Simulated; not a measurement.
# FeO (I4/mmm): a series of runs

One crystal, FeO, is run at these levels: PBEsol; tasks: single point, equation of state.

Everything below comes from runs of the program. Logs are shortened: lines on timing, memory, paths and dates and some standing lists are left out, and cuts for length are marked.

### 1 The structure

The structure is tetragonal, space group I4/mmm (No. 139). Conventional cell: a = 3.204 Å, b = 3.204 Å, c = 4.167 Å, α = 90.00°, β = 90.00°, γ = 90.00°. Around Fe (site symmetry 4/mmm) lie 6 O at 2.08 to 2.27 Å. Around O (site symmetry 4/mmm) lie 6 Fe at 2.08 to 2.27 Å.

The cell comes from a database or a generator and needn't be the stable form of this composition.

### 2 Single point, PBEsol, collinear spin, ferromagnetic start, 10.05 Å³/atom (volume scaled by 0.94)

Contents of input.yaml:

```yaml
crystal:
  lattice:
    - [-1.5693982481, 1.5693982481, 2.0408621071]
    - [1.5693982481, -1.5693982481, 2.0408621071]
    - [1.5693982481, 1.5693982481, -2.0408621071]
  atoms:
    - { symbol: Fe, position: [0.0, 0.0, 0.0], spin: 3.0 }
    - { symbol: O, position: [0.5, 0.5, 0.0] }
kpoints:
  mp_grid: { grid: [12, 12, 12] }
scf:
  occupations: { method: fermi_dirac, width: 0.05 }
hamiltonian:
  xc: pbesol
  pseudopotentials: { kind: all_electron, lapw: { basis_error: 0.001 } }
magnetization:
  spin_polarized: true
output:
  forces: true
  stress: true
  eigenvalues: true
```

Potentials or basis: all-electron LAPW, scalar-relativistic.

Launch:

```bash
dft run input.yaml --threads 2 --pin off --max-ram 6144MiB --backend cpu --events-out ev --progress --plain --runs-dir out
```

The log of the run:

```text
Warning: RAYON_NUM_THREADS=2 ignored (pool sized by the plan → 2); use --threads N
LAPW: plane waves up to 10.153 Å⁻¹, error target 1.0e-3 eV per atom; small_component_spin mean_spin; O in spheres of 0.926 Å, 8 of its electrons in bands, Dirac shells []; Fe in spheres of 1.115 Å, 16 of its electrons in bands, Dirac shells [] (how accurate: hamiltonian.pseudopotentials.lapw.basis_error, Limitations)
Engine: dft, x86_64-unknown-linux-gnu
Pseudopotentials: kind: all_electron
Pseudopotential: Fe, LAPW, valence charge 16, lapw/all_electron/scalar/gaussian/Fe, Koelling and Harmon's equation, gaussian nucleus
Pseudopotential: O, LAPW, valence charge 8, lapw/all_electron/scalar/gaussian/O, Koelling and Harmon's equation, gaussian nucleus
Functional definition: PBEsol
  exchange = pbesol_x
  correlation = pbesol_c
Crystal: 2 atoms, lattice volume = 20.107 Å³
Basis set: ecut = 392.7640870260649 eV, 363 PW (Γ), exchange–correlation at level 2
Bands: 18, of which v1, the nominal top of the filled ones, is band 12 counted from 1 (11 counted from 0)
Symmetry: 16 space group operations
Space group: I4/mmm (ITA 139), of the structure as read, at distance tolerance 2.7e-5 Å
Magnetic group: BNS 139.531 (UNI 1191), of the structure as read, at distance tolerance 2.7e-5 Å
k-points: 163 of 1728
Non-local potential: Fe, projectors of the file, none
Non-local potential: O, projectors of the file, none
Initial density: superposition of atomic densities (chi_scale 0.1, normalization cell, long waves kept (reshape's long-wave potential 0.00 eV rms))
Starting moments: Σ|m| = 3 μB on 1 of 2 sites
Initial wavefunctions: plane waves of lowest kinetic energy (no species holds an atomic orbital)
Functional: x = pbesol(κ = 0.804, μ = 0.12345679012345678), c = pbesol(β = 0.046)
iter 1 solved again at ethr=7.88e-3 eV; its pass at ethr=1.00e-1 eV (dr2=1.89e0 eV) is discarded
SCF iter   1: F=—  HF=-36644.386108 eV  |F-HF|=—  |Δ(HF+E_count)|=         —  Δρ=6.50e-2 (↑5.95e-2 ↓6.50e-2)  dr2=1.89e0  dr2_m=3.37e-1  M=4.002 μB ∫|m|=4.002 μB  β_m=0.30  ethr=7.88e-3  ⟨swp⟩=2.0  Hψ=36871  notcnv=0
Mixer restart at iter 1: flushing history
preconditioner: auto → none  [metal: Δε(μ)=0.001 eV  Ē_g=14.026 eV  σ=0.050 eV  W_gap=0.01  n_scr=8 (ndim 8)  ℏωp=31.0 eV  f_vac=0.000  D(μ)=1.43/eV (n_scr^D=14)  sad-step TF]
SCF iter   2: F=—  HF=-36643.527451 eV  |F-HF|=—  |Δ(HF+E_count)|=   8.59e-1  Δρ=3.67e-2 (↑3.67e-2 ↓3.48e-2)  dr2=4.50e-1  dr2_m=1.52e-1  M=4.000 μB ∫|m|=4.001 μB  β_m=0.48  ethr=7.88e-3  ⟨swp⟩=2.0  Hψ=17385  notcnv=0
SCF iter   3: F=—  HF=-36643.452007 eV  |F-HF|=—  |Δ(HF+E_count)|=   7.54e-2  Δρ=1.86e-2 (↑1.78e-2 ↓1.86e-2)  dr2=2.52e-1  dr2_m=1.56e-2  M=4.001 μB ∫|m|=4.005 μB  β_m=0.49  ethr=1.87e-3  ⟨swp⟩=2.0  Hψ=17527  notcnv=0
iter 4 solved again at ethr=1.21e-5 eV; its pass at ethr=1.05e-3 eV (dr2=2.90e-3 eV) is discarded
SCF iter   4: F=—  HF=-36643.375661 eV  |F-HF|=—  |Δ(HF+E_count)|=         —  Δρ=4.50e-3 (↑3.63e-3 ↓4.50e-3)  dr2=2.90e-3  dr2_m=1.92e-3  M=3.994 μB ∫|m|=4.001 μB  β_m=0.49  ethr=1.21e-5  ⟨swp⟩=2.0  Hψ=28841  notcnv=0
Mixer restart at iter 4: flushing history
the basis was enlarged: its passes take 713.0 KiB over the memory plan, 2 of 2 planned eigensolver slots
SCF iter   5: F=—  HF=-36643.378684 eV  |F-HF|=—  |Δ(HF+E_count)|=   3.02e-3  Δρ=3.28e-3 (↑3.28e-3 ↓1.30e-3)  dr2=4.86e-3  dr2_m=3.20e-4  M=3.997 μB ∫|m|=4.005 μB  β_m=0.47  ethr=1.21e-5  ⟨swp⟩=3.0  Hψ=19141  notcnv=0
SCF iter   6: F=—  HF=-36643.375703 eV  |F-HF|=—  |Δ(HF+E_count)|=   2.98e-3  Δρ=1.48e-3 (↑1.37e-3 ↓1.48e-3)  dr2=1.93e-4  dr2_m=2.95e-4  M=3.995 μB ∫|m|=4.003 μB  β_m=0.58  ethr=1.21e-5  ⟨swp⟩=2.6  Hψ=16257  notcnv=0
SCF iter   7: F=—  HF=-36643.376321 eV  |F-HF|=—  |Δ(HF+E_count)|=   6.19e-4  Δρ=5.20e-4 (↑5.20e-4 ↓4.78e-4)  dr2=1.79e-5  dr2_m=3.95e-5  M=3.995 μB ∫|m|=4.004 μB  β_m=0.76  ethr=8.02e-7  ⟨swp⟩=2.6  Hψ=16491  notcnv=0
SCF iter   8: F=—  HF=-36643.376398 eV  |F-HF|=—  |Δ(HF+E_count)|=   7.64e-5  Δρ=1.14e-4 (↑7.36e-5 ↓1.14e-4)  dr2=2.50e-7  dr2_m=1.45e-6  M=3.995 μB ∫|m|=4.005 μB  β_m=0.66  ethr=7.46e-8  ⟨swp⟩=3.0  Hψ=17139  notcnv=0
SCF iter   9: F=—  HF=-36643.376401 eV  |F-HF|=—  |Δ(HF+E_count)|=   2.75e-6  Δρ=1.72e-5 (↑1.72e-5 ↓1.01e-5)  dr2=1.09e-7  dr2_m=1.36e-8  M=3.995 μB ∫|m|=4.005 μB  β_m=0.68  ethr=1.04e-9  ⟨swp⟩=3.0  Hψ=18230  notcnv=0
SCF iter  10: F=—  HF=-36643.376401 eV  |F-HF|=—  |Δ(HF+E_count)|=   6.26e-8  Δρ=4.70e-6 (↑3.29e-6 ↓4.70e-6)  dr2=7.45e-9  dr2_m=1.24e-9  M=3.995 μB ∫|m|=4.005 μB  β_m=0.84  ethr=4.54e-10  ⟨swp⟩=2.1  Hψ=15894  notcnv=0
SCF iter  11: F=-36643.376401 eV  HF=-36643.376401 eV  |F-HF|=8.73e-10  |Δ(HF+E_count)|=   1.55e-8  Δρ=1.09e-6 (↑4.22e-7 ↓1.09e-6)  dr2=3.41e-10  dr2_m=4.62e-11  M=3.995 μB ∫|m|=4.005 μB  ethr=3.10e-11  ⟨swp⟩=2.8  Hψ=16353  notcnv=0
SCF 1 converged in 11 iterations: F = -36643.376401 eV  dr2 = 3.41e-10
SCF converged after 11 iterations
Magnetization: 3.9951 μB (13.9976 up, 10.0024 down)
Absolute magnetization: 4.0048 μB (∫|ρ↑−ρ↓|)
Spin contamination: 0.0120 ħ² per cell (⟨S²⟩ above its minimum at these occupations)
Per-site moments (μB) at R_I (Å): [(3.566050221227348, 1.1152641175231761), (0.3238091225755908, 0.9255979591656088)]
Free energy (F): -36643.376401 eV
Harris-Foulkes:  -36643.376401 eV  (|F-HF|=8.73e-10)
Internal energy: -36643.364462 eV  (E = F + TS)
E sigma→0 (E₀):  -36643.370431 eV
Entropy (-TS):   -0.011939 eV (-5.969 meV/atom)
Fermi energy:    14.506808 eV
--- Per-component energies (eV) ---
  E_band       = -1249.775951
  E_kinetic    = 37109.062769
  E_xc         = -1716.629236
  E_electrostatic = -72035.797995  (all electrons and nuclei)
  E_smearing   = -0.011939  (= −TS)
  E_closure    = 0.000000  (closes the sum)
  E_atoms      = -36626.719027  (free atoms, spherical and without spin; not in F)
  Σ components = -36643.376401   (vs F -36643.376401, Δ=0.00e0)
  Basis errors (estimates in eV, not in F): energy 4.0e-4 per atom: plane waves 3.6e-4 (2.1e-4 summed), levels above the bands 2.7e-120, relativity 3.3e-8, radial functions 3.4e-5, core shells 1.1e-7; eigenvalues (radial functions only) 3.7e-5; not estimated: angular momenta, meshes, grids; target (lapw.basis_error) 1.0e-3; muffin-tin radii O 0.926 Å, Fe 1.115 Å
--- Forces (eV/Å), atoms counted from 1 ---
  atom   1  Fe    -0.00000000     0.00000000     0.00000000
  atom   2  O     -0.00000000     0.00000000    -0.00000000
  max |Σ_I F_I| component: 2.47e-30 eV/Å
--- Stress (GPa, compression-positive) ---
       -9.795211       0.000000       0.000000
        0.000000      -9.795211       0.000000
        0.000000       0.000000      -1.469790
  P = ⅓ Tr σ = -7.0201 GPa (-70.201 kbar)
--- Band table (eV; the first three rows and the last of 326) ---
  k-point 0 ↑: bands = ["-491.0424", "-75.0692", "-41.2425", "-41.2279", "-41.2279", "-6.2725", "10.4132", "10.5344", "10.5344", "10.6320", "10.6320", "10.7228", "10.8684", "10.8782", "14.5489", "29.5795", "31.3127", "31.3127"]
  k-point 1 ↑: bands = ["-491.0424", "-75.0688", "-41.2440", "-41.2312", "-41.2287", "-6.1901", "9.3292", "10.0073", "10.2891", "10.4758", "10.8310", "10.9687", "11.2422", "11.7557", "15.1154", "28.5487", "30.4904", "30.9666"]
  k-point 2 ↑: bands = ["-491.0424", "-75.0675", "-41.2481", "-41.2401", "-41.2309", "-5.9692", "8.0944", "9.6433", "9.9487", "10.3180", "10.9024", "11.3959", "11.6213", "12.2228", "16.5135", "27.3535", "28.3388", "29.3912"]
  k-point 162 ↓: bands = ["-490.7493", "-70.9652", "-37.2751", "-37.2751", "-37.2568", "-4.4084", "7.6767", "9.8061", "9.8061", "12.2951", "15.2730", "15.3003", "15.3003", "15.7358", "21.0224", "24.2159", "25.6354", "29.3338"]
```

Run time: 10 s. Hardware: 2 threads of AMD EPYC 9R45 (Zen 5), shared host; peak memory 0.69 GiB.

Results:

```yaml
Free_energy: -36643.3764 eV
Pressure: -7.0 GPa
Band_gap_on_the_k_mesh: none (metal or under the smearing width)
Net_moment: 4.00 μB per cell
Absolute_moment: 4.00 μB per cell
Site_moments: Fe +3.57; O +0.32 μB
```

Caveat: a cell with one magnetic atom can't hold antiferromagnetic order, which such compounds often take; semilocal functionals often make such compounds metallic where correlation or magnetic order opens a gap, which also shifts bond lengths.

### 3 Single point, PBEsol, collinear spin, ferromagnetic start, 10.27 Å³/atom (volume scaled by 0.96)

Changes to input.yaml since step 2:

```diff
@@ -2,5 +2,5 @@
   lattice:
-    - [-1.5693982481, 1.5693982481, 2.0408621071]
-    - [1.5693982481, -1.5693982481, 2.0408621071]
-    - [1.5693982481, 1.5693982481, -2.0408621071]
+    - [-1.5804507126, 1.5804507126, 2.055234849]
+    - [1.5804507126, -1.5804507126, 2.055234849]
+    - [1.5804507126, 1.5804507126, -2.055234849]
   atoms:
```

Potentials or basis: all-electron LAPW, scalar-relativistic.

Launch:

```bash
dft run input.yaml --threads 2 --pin off --max-ram 6144MiB --backend cpu --events-out ev --progress --plain --runs-dir out
```

Wall time 11 s (2 threads of AMD EPYC 9R45 (Zen 5), shared host); peak memory 0.68 GiB.

Results (log left out):

```yaml
Free_energy: -36643.3530 eV
Pressure: -10.4 GPa
Band_gap_on_the_k_mesh: none (metal or under the smearing width)
Net_moment: 4.00 μB per cell
Absolute_moment: 4.01 μB per cell
Site_moments: Fe +3.58; O +0.32 μB
```

Caveat: a cell with one magnetic atom can't hold antiferromagnetic order, which such compounds often take; semilocal functionals often make such compounds metallic where correlation or magnetic order opens a gap, which also shifts bond lengths.

### 4 Single point, PBEsol, collinear spin, ferromagnetic start, 10.48 Å³/atom (volume scaled by 0.98)

Changes to input.yaml since step 3:

```diff
@@ -2,5 +2,5 @@
   lattice:
-    - [-1.5804507126, 1.5804507126, 2.055234849]
-    - [1.5804507126, -1.5804507126, 2.055234849]
-    - [1.5804507126, 1.5804507126, -2.055234849]
+    - [-1.5913507171, 1.5913507171, 2.0694093304]
+    - [1.5913507171, -1.5913507171, 2.0694093304]
+    - [1.5913507171, 1.5913507171, -2.0694093304]
   atoms:
```

Launch:

```bash
dft run input.yaml --threads 2 --pin off --max-ram 6144MiB --backend cpu --events-out ev --progress --plain --runs-dir out
```

It took 10 s on 2 threads of AMD EPYC 9R45 (Zen 5), shared host; peak memory 0.69 GiB.

The run converged. Its results:

```yaml
Free_energy: -36643.3210 eV
Pressure: -13.5 GPa
Band_gap_on_the_k_mesh: none (metal or under the smearing width)
Net_moment: 4.00 μB per cell
Absolute_moment: 4.01 μB per cell
Site_moments: Fe +3.58; O +0.32 μB
```

Caveat: a cell with one magnetic atom can't hold antiferromagnetic order, which such compounds often take; semilocal functionals often make such compounds metallic where correlation or magnetic order opens a gap, which also shifts bond lengths.

### 5 Single point, PBEsol, collinear spin, ferromagnetic start, 10.70 Å³/atom

Changes to input.yaml since step 4:

```diff
@@ -2,5 +2,5 @@
   lattice:
-    - [-1.5913507171, 1.5913507171, 2.0694093304]
-    - [1.5913507171, -1.5913507171, 2.0694093304]
-    - [1.5913507171, 1.5913507171, -2.0694093304]
+    - [-1.602103413, 1.602103413, 2.08339225]
+    - [1.602103413, -1.602103413, 2.08339225]
+    - [1.602103413, 1.602103413, -2.08339225]
   atoms:
```

Launch:

```bash
dft run input.yaml --threads 2 --pin off --max-ram 6144MiB --backend cpu --events-out ev --progress --plain --runs-dir out
```

Wall time 9.9 s (2 threads of AMD EPYC 9R45 (Zen 5), shared host); peak memory 0.69 GiB.

Results (log left out):

* Free energy: -36643.2814 eV
* Pressure: -16.2 GPa
* Band gap on the k mesh: none (metal or under the smearing width)
* Net moment: 4.00 μB per cell
* Absolute moment: 4.01 μB per cell
* Site moments: Fe +3.59; O +0.31 μB

Caveat: a cell with one magnetic atom can't hold antiferromagnetic order, which such compounds often take; semilocal functionals often make such compounds metallic where correlation or magnetic order opens a gap, which also shifts bond lengths.

### 6 Single point, PBEsol, collinear spin, ferromagnetic start, 10.91 Å³/atom (volume scaled by 1.02)

Changes to input.yaml since step 5:

```diff
@@ -2,5 +2,5 @@
   lattice:
-    - [-1.602103413, 1.602103413, 2.08339225]
-    - [1.602103413, -1.602103413, 2.08339225]
-    - [1.602103413, 1.602103413, -2.08339225]
+    - [-1.6127136786, 1.6127136786, 2.0971899518]
+    - [1.6127136786, -1.6127136786, 2.0971899518]
+    - [1.6127136786, 1.6127136786, -2.0971899518]
   atoms:
```

Potentials or basis: all-electron LAPW, scalar-relativistic.

Launch:

```bash
dft run input.yaml --threads 2 --pin off --max-ram 6144MiB --backend cpu --events-out ev --progress --plain --runs-dir out
```

Run time: 10 s. Hardware: 2 threads of AMD EPYC 9R45 (Zen 5), shared host; peak memory 0.69 GiB.

Results (log left out):

- Free energy: -36643.2349 eV
- Pressure: -18.6 GPa
- Band gap on the k mesh: none (metal or under the smearing width)
- Net moment: 4.00 μB per cell
- Absolute moment: 4.01 μB per cell
- Site moments: Fe +3.60; O +0.31 μB

Caveat: a cell with one magnetic atom can't hold antiferromagnetic order, which such compounds often take; semilocal functionals often make such compounds metallic where correlation or magnetic order opens a gap, which also shifts bond lengths.

### 7 Single point, PBEsol, collinear spin, ferromagnetic start, 11.12 Å³/atom (volume scaled by 1.04)

Changes to input.yaml since step 6:

```diff
@@ -2,5 +2,5 @@
   lattice:
-    - [-1.6127136786, 1.6127136786, 2.0971899518]
-    - [1.6127136786, -1.6127136786, 2.0971899518]
-    - [1.6127136786, 1.6127136786, -2.0971899518]
+    - [-1.6231861388, 1.6231861388, 2.1108084499]
+    - [1.6231861388, -1.6231861388, 2.1108084499]
+    - [1.6231861388, 1.6231861388, -2.1108084499]
   atoms:
```

Launch:

```bash
dft run input.yaml --threads 2 --pin off --max-ram 6144MiB --backend cpu --events-out ev --progress --plain --runs-dir out
```

Wall time 11 s (2 threads of AMD EPYC 9R45 (Zen 5), shared host); peak memory 0.69 GiB.

The run converged. Its results:

* Free energy: -36643.1825 eV
* Pressure: -20.6 GPa
* Band gap on the k mesh: none (metal or under the smearing width)
* Net moment: 4.01 μB per cell
* Absolute moment: 4.02 μB per cell
* Site moments: Fe +3.61; O +0.31 μB

Caveat: a cell with one magnetic atom can't hold antiferromagnetic order, which such compounds often take; semilocal functionals often make such compounds metallic where correlation or magnetic order opens a gap, which also shifts bond lengths.

### 8 Single point, PBEsol, collinear spin, ferromagnetic start, 11.34 Å³/atom (volume scaled by 1.06)

Changes to input.yaml since step 7:

```diff
@@ -2,5 +2,5 @@
   lattice:
-    - [-1.6231861388, 1.6231861388, 2.1108084499]
-    - [1.6231861388, -1.6231861388, 2.1108084499]
-    - [1.6231861388, 1.6231861388, -2.1108084499]
+    - [-1.6335251827, 1.6335251827, 2.1242534522]
+    - [1.6335251827, -1.6335251827, 2.1242534522]
+    - [1.6335251827, 1.6335251827, -2.1242534522]
   atoms:
```

Launch:

```bash
dft run input.yaml --threads 2 --pin off --max-ram 6144MiB --backend cpu --events-out ev --progress --plain --runs-dir out
```

Wall time 10 s (2 threads of AMD EPYC 9R45 (Zen 5), shared host); peak memory 0.68 GiB.

Results (log left out):

- Free energy: -36643.1249 eV
- Pressure: -22.4 GPa
- Band gap on the k mesh: none (metal or under the smearing width)
- Net moment: 4.01 μB per cell
- Absolute moment: 4.02 μB per cell
- Site moments: Fe +3.62; O +0.30 μB

Caveat: a cell with one magnetic atom can't hold antiferromagnetic order, which such compounds often take; semilocal functionals often make such compounds metallic where correlation or magnetic order opens a gap, which also shifts bond lengths.

### 9 Equation of state, PBEsol, collinear spin, ferromagnetic start

Potentials or basis: all-electron LAPW, scalar-relativistic.

This step only gathers the single runs of the series.

What came out:

| Quantity | Value |
| --- | --- |
| Equilibrium volume | 9.69 Å³/atom (rough: see the caveat) |
| Bulk modulus at fixed shape and positions | 207 GPa (rough) |

Energy against volume, from the lowest point:
| volume (Å³/atom) | energy (meV/atom) |
| --- | --- |
| 10.053 | 0.00 |
| 10.267 | 11.69 |
| 10.481 | 27.68 |
| 10.695 | 47.52 |
| 10.909 | 70.76 |
| 11.123 | 96.97 |
| 11.337 | 125.75 |

Caveat: the minimum lies near or beyond the end of the volumes run; the cell was scaled at fixed shape and fractional positions, which overstates the stiffness of a crystal with free parameters, most of all of layers and chains.
